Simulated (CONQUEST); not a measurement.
CsI:

```xyz
2
Lattice="4.5667 0.0000 0.0000 0.0000 4.5667 0.0000 0.0000 0.0000 4.5667" Properties=species:S:1:pos:R:3 pbc="T T T"
Cs    0.0000    0.0000    0.0000
I     2.2833    2.2833    2.2833
```

| Property | Result |
| --- | --- |
| Program | CONQUEST 1.3 |
| Task | single point |
| Functional | PBE |
| Potentials or basis | PseudoDojo NC PBE, DZP, grid cutoff 120 Ha |
| k mesh | 6 × 6 × 6 |
| Occupations | fermi-dirac, width 0.05 eV |
| Spin | no spin polarisation |

On this cell: pressure 0.6 GPa; largest force zero by symmetry; band gap on the k mesh 3.97 eV, indirect (least direct gap 4.05 eV).

The same run follows on a disturbed copy (atoms moved at random, drawn with an rms of 0.05 Å):

```
Cs I
1.0
     4.56670    0.00000    0.00000
     0.00000    4.56670    0.00000
     0.00000    0.00000    4.56670
Cs I
1 1
Cartesian
  0.0407 4.5658 4.5503
  2.2392 2.2865 2.2549
```

Q: What does the disturbed cell give?

A: The energy moves by +1.6 meV/atom; pressure 0.7 GPa; largest force 0.077 eV/Å; band gap on the k mesh 3.97 eV, indirect (least direct gap 4.05 eV).

Forces on the atoms (eV/Å):
```
Cs  -0.076  0.004 -0.012
I    0.076 -0.003  0.014
```

Caveats: spin-orbit coupling is left out, which moves the levels of the heavy elements; the basis of atomic orbitals isn't converged, which shifts pressures, moduli and gaps.

A k mesh can miss the band edges.

Of two timed runs behind this (PBE single point), the shorter took 45 s of wall time and the longer 50 s, on one thread of Intel Xeon Platinum 8375C (Ice Lake). Launch command: `Conquest`. The hosts were shared with other jobs, which can slow a run.
